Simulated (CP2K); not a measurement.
The system is TiClO.

```
CELL_PARAMETERS angstrom
3.38000 0.00000 0.00000
0.00000 3.79000 0.00000
0.00000 0.00000 8.03000
ATOMIC_POSITIONS crystal
Ti 0.50000 0.00000 0.87800
Ti 0.00000 0.50000 0.12200
Cl 0.00000 0.00000 0.68000
Cl 0.50000 0.50000 0.32000
O 0.00000 0.00000 0.06500
O 0.50000 0.50000 0.93500
```

Program: CP2K 2026.2. Alike in all runs: task band structure; no spin polarisation; cell as given; k mesh 8 × 7 × 4.

Problem. Order these runs on this cell by their pressure, lowest first.
A. level r2SCAN; potentials or basis POTENTIAL_UZH Ti GTH-SCAN-q12, Cl GTH-SCAN-q7, O GTH-SCAN-q6; TZVP-MOLOPT-SCAN-GTH basis; smearing fermi-dirac 0.01 eV; EPS_DEFAULT 1.0E-9; points a segment of the path (NPOINTS) 8; bands added on the path 2; CUTOFF of the grids 850 Ry
B. level PBEsol; potentials or basis POTENTIAL_UZH Ti GTH-PBE-q12, Cl GTH-PBE-q7, O GTH-PBE-q6; TZVP-MOLOPT-PBE-GTH basis; smearing fermi-dirac 0.01 eV; EPS_DEFAULT 1.0E-10; points a segment of the path (NPOINTS) 8; bands added on the path 4; CUTOFF of the grids 600 Ry
C. level LDA; potentials or basis GTH_POTENTIALS Ti GTH-PADE-q12, Cl GTH-PADE-q7, O GTH-PADE-q6; TZVP-MOLOPT-PBE-GTH basis; smearing fermi-dirac 0.0259 eV; EPS_DEFAULT 1.0E-9; points a segment of the path (NPOINTS) 6; bands added on the path 6; CUTOFF of the grids 600 Ry

Solution. C (-5.1 GPa), B (-1.2 GPa), A (0.5 GPa).

Caveats: the basis of atomic orbitals isn't converged, which shifts pressures, moduli and gaps; the potentials were made for another functional, which shifts forces and pressure (some runs); this functional lacks dispersion, which binds the layers, so the pressure and a relaxed spacing across them are unreliable (some runs).

Wall times with 6 atoms in the input: LDA band structure, 39 s; PBEsol band structure, 44 s; r2SCAN band structure, 83 s. They ran on 4 MPI ranks of Intel Xeon Platinum 8259CL (Skylake/Cascade Lake). Launch command: `OMP_NUM_THREADS=1 mpirun -n 4 cp2k.psmp -i ticlo_bands.inp -o ticlo_bands.out`. This isn't a like-for-like benchmark. The hosts were shared, so the times are rough.
